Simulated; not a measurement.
Runs of the program on MgSi. It takes space group C2/m (No. 12, monoclinic). Conventional cell: a = 10.661 Å, b = 2.966 Å, c = 4.776 Å, α = 90.00°, β = 110.25°, γ = 90.00°. Si (site symmetry m) has 2 Si at 2.58 Å and 5 Mg at 2.82 to 2.92 Å as nearest neighbours. Mg (site symmetry m) is surrounded by 7 Si at 2.82 to 2.99 Å and 3 Mg at 2.97 to 3.07 Å. The cell comes from a database or a generator and needn't be the stable form of this composition.

```csv
task,level,potentials or basis,k mesh,cutoff (eV),smearing,basis error allowed,mesh quality,gap on the mesh (eV),pressure (GPa),V0 of scaled cells (Å³/atom),B0 (GPa),largest force (eV/Å)
single point,PBEsol,"all-electron LAPW, scalar-relativistic",5 × 5 × 4,147,fermi-dirac 0.03 eV,0.002 eV/atom,coarse,none,(c),-,-,0.67
single point,PBEsol,"all-electron LAPW, scalar-relativistic",9 × 9 × 6,165,fermi-dirac 0.05 eV,0.001 eV/atom,not flagged,none,-1.0,-,-,0.18
phonons,PBEsol,"all-electron LAPW, scalar-relativistic",9 × 9 × 6,162,fermi-dirac 0.05 eV,0.002 eV/atom,not flagged,none,-,-,-,0.18
equation of state,LDA,"all-electron LAPW, scalar-relativistic",9 × 9 × 6,-,fermi-dirac 0.05 eV,0.002 eV/atom,not flagged,-,-,16.99,70,-
band structure,PBEsol,"all-electron LAPW, scalar-relativistic",9 × 9 × 6,147,fermi-dirac 0.05 eV,0.002 eV/atom,not flagged,-,-1.0,-,-,0.18
equation of state,PBEsol,"all-electron LAPW, scalar-relativistic",9 × 9 × 6,-,fermi-dirac 0.05 eV,0.001 eV/atom,not flagged,-,-,(a),68,-
density of states,PBEsol,all-electron PAW datasets made for the crystal,9 × 9 × 6,160,fermi-dirac 0.05 eV,-,not flagged,none,-1.0,-,-,0.18
band structure,LDA,"all-electron LAPW, scalar-relativistic",9 × 9 × 6,148,fermi-dirac 0.05 eV,0.002 eV/atom,not flagged,-,-2.7,-,-,(b)
```

Alike in all rows: no spin polarisation; cell as given.

Q: Estimate the missing entries.

A: (a) 17.45; (b) 0.20; (c) -0.5.

Caveats: some runs use coarse meshes; the cell was scaled at fixed shape and fractional positions, which overstates the stiffness of a crystal with free parameters, most of all of layers and chains (some runs); the k mesh is thin for a metal, which can move the energy by tens of meV per atom (some runs); a metal's response needs a denser mesh (some runs); the program warned that the printed levels may be off, so bands, gaps and densities of states are rough (some runs).

A k mesh can miss the band edges.

A gap of «none» marks a metal or a gap under the smearing width.

Not every run made on this cell is shown here.

Cost: 8 timed runs behind this needed 3.5 s to 3.9 min of wall time each (median 15 s), on 2 threads of Arm Neoverse V1 or Arm Neoverse V2. Among them: PBEsol single point (2 runs, 4 atoms), 3.5 to 16 s each; LDA band structure (4 atoms), 14 s; PBEsol band structure (4 atoms), 15 s; LDA equation of state (4 atoms), 83 s; PBEsol equation of state (4 atoms), 1.8 min; PBEsol phonon run, 3.9 min. Launch command of the longest: `dft run input.yaml --threads 2 --pin off --max-ram 8192MiB --backend cpu --events-out ev --progress --plain --runs-dir out`. The times give a sense of scale, and aren't a controlled comparison. The hosts were shared, and the program was a development build.
